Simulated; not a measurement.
## Ge as a substitutional atom in several crystals

Calculated with a plane-wave PAW code (scalar-relativistic, PAW set soft_2), not measured. Atoms are relaxed in small periodic supercells at the host's cell. Formation energies are those of the neutral defect, with atoms from and to the elements' standard states and no corrections; they are left out where an element with a U changes, an open 4f shell is known to end too high at times, atoms moved far or the cell holds a carrier in a band. Distances are those to the atoms of the nearest element, out to 1.25 times the shortest (mean and range); atoms of other elements can lie among them. They are left out where the atom moved off its site or the cell is too small to hold the shell. Moments under 0.05 μB aren't shown.

```csv
host,gap of the host (eV),method,host atoms,formation energy (eV),moment on the added atom (μB),"nearest element, host → defect (Å)",notes
"TiO2 (group 141), on Ti",2.1,PBEsol,30,4.42,–,6 O: 1.95 (1.93 to 1.98) → 1.90,a
"Ga2O3 (group 12), on Ga",2.0,PBE,40,–,–,6 O: 2.03 (1.97 to 2.11) → 1.97 (1.91 to 2.04),b c d e f
"GaN (group 186), on Ga",1.9,PBEsol,36,–,–,4 N: 1.95 → 1.90,a e
"SrTiO3 (group 221), on Ti",1.9,PBEsol,35,4.34,–,6 O: 1.95 → 1.91,a
"GaN (group 186), on Ga",1.7,PBE,36,–,–,?,a e
"GaP (group 216), on Ga",1.6,PBE,32,–,–,4 P: 2.38 → 2.42,a e
"GaP (group 216), on Ga",1.5,PBEsol,32,–,0.06,4 P: 2.35 → 2.37,a e
"SiC (group 216), on Si",1.4,PBE,54,1.39,–,4 C: 1.90 → 1.96,a
```

Notes: a, atoms kept the symmetry of the start, so a distorted state could lie lower; b, bands were filled unevenly over the k points at some point of the run; c, the moment set at the start was not kept; d, one start alone; e, the neutral cell holds a carrier in a band of the host; f, the odd electron ends without a moment, so a state with one unpaired electron may lie lower.

Question: What does the calculation give for the withheld row?

Answer: nearest element, host → defect (Å): 4 N: 1.97 → 1.92.

Caveats: small cells.

Timing: 42 of the runs behind this took 0.85 s to 3.8 min of wall time each (median 5.7 s), on 8 threads of various AMD EPYC, Arm Neoverse and Intel Xeon processors. Of these: PBEsol cell relaxation (4 runs, 2 to 6 atoms), 1.6 to 8.8 s each; PBEsol single point (4 runs, 30 to 36 atoms), 2.5 to 5.8 s each; PBE single point (4 runs, 32 to 54 atoms), 3.1 to 5.5 s each; PBEsol phonon run (2 runs), 5.6 to 16 s each; PBEsol relaxation (6 runs, 30 to 36 atoms), 16 to 67 s each; PBE relaxation (7 runs, 32 to 54 atoms), 16 to 87 s each. Each time covers all that its run computed. The machines were shared, so the times are rough. The program was a development build.
